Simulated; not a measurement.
# CaSiBHO5: ¹⁷O NMR of the central transition

Cell: a Materials Project structure (computed, not necessarily an observed phase), taken as it stands.

Space group P2_1/c (No. 14); a = 4.9024, b = 7.7031, c = 9.7169 Å, β = 90.22°.

| site | Wyckoff | site symmetry | x | y | z |
| --- | --- | --- | --- | --- | --- |
| Ca | 4e | 1 | 0.9907 | 0.8970 | 0.3371 |
| Si | 4e | 1 | 0.5325 | 0.2644 | 0.9157 |
| B | 4e | 1 | 0.4325 | 0.0908 | 0.1596 |
| H | 4e | 1 | 0.1932 | 0.9571 | 0.9236 |
| O17 | 4e | 1 | 0.7393 | 0.0877 | 0.1643 |
| O18 | 4e | 1 | 0.7617 | 0.1008 | 0.4628 |
| O19 | 4e | 1 | 0.6688 | 0.7000 | 0.4566 |
| O20 | 4e | 1 | 0.6846 | 0.0857 | 0.8543 |
| O22 | 4e | 1 | 0.6731 | 0.6657 | 0.2103 |

One atom of each set is listed.

Level of theory: DFT, r2SCAN, plane waves and PAW, scalar-relativistic, 500 eV cutoff, Γ-centred 4×3×2 k-points, Fermi–Dirac smearing 0.02 eV.

¹⁷O has I = 5/2 and Q = -25.58 mb (Pyykkö 2018); at 23.5 T its Larmor frequency is ν₀ = 135.7 MHz. Only the quadrupole interaction is simulated: positions count from each site's isotropic chemical shift, and J coupling is left out, as are shift anisotropy and dipolar coupling, which fast spinning averages.

Simulated pattern of one O site (fast magic-angle spinning, Gaussian broadening 0.2 kHz):

offset (kHz), height and a bar:
```
   -7.428          0 
   -7.090          4 #
   -6.751          9 ###
   -6.412         17 #####
   -6.074         20 ######
   -5.735         22 #######
   -5.397         23 #######
   -5.058         25 ########
   -4.720         28 ########
   -4.381         31 #########
   -4.042         46 ##############
   -3.704        100 ##############################
   -3.365         88 ##########################
   -3.027         93 ############################
   -2.688         69 #####################
   -2.350         55 ################
   -2.011         47 ##############
   -1.672         42 #############
   -1.334         38 ###########
   -0.995         35 ##########
   -0.657         33 ##########
   -0.318         30 #########
    0.020         10 ###
    0.359          0
```

Task: Which |C_Q| and η does the pattern imply?

Result: The pattern spans 7.06 kHz before broadening and its centre of gravity is at -3.12 kHz, which fixes P_Q; the places of the horns and steps fix η. That gives P_Q = 8.39 MHz, |C_Q| = 7.60 MHz and η = 0.81, the values that the calculation gives site O17 (1 H at 0.98 Å, 1 B at 1.50 Å, angle 109°; also 2 Ca at 2.55–2.73 Å). The other sites have |C_Q| = 3.16, 5.37, 5.31, 5.25 MHz. The sign of C_Q can't be read from the pattern.

At this cell the r2SCAN pressure is -5 GPa, so with r2SCAN the cell would shrink if it were relaxed. The entry's cell may itself be off. The largest force is 0.5 eV/Å, so the atoms aren't at the calculated equilibrium and relaxing them would move these values.

Timing: the run behind this (36 atoms in its input) took 1.7 min on one thread of Intel Xeon Platinum 8488C (Sapphire Rapids). Command: `dft run input.yaml --threads 1 --pin off --max-ram 2560MiB --backend cpu --events-out ev --progress --plain --runs-dir out`. The host was shared, so the time is rough. The program was a development build.
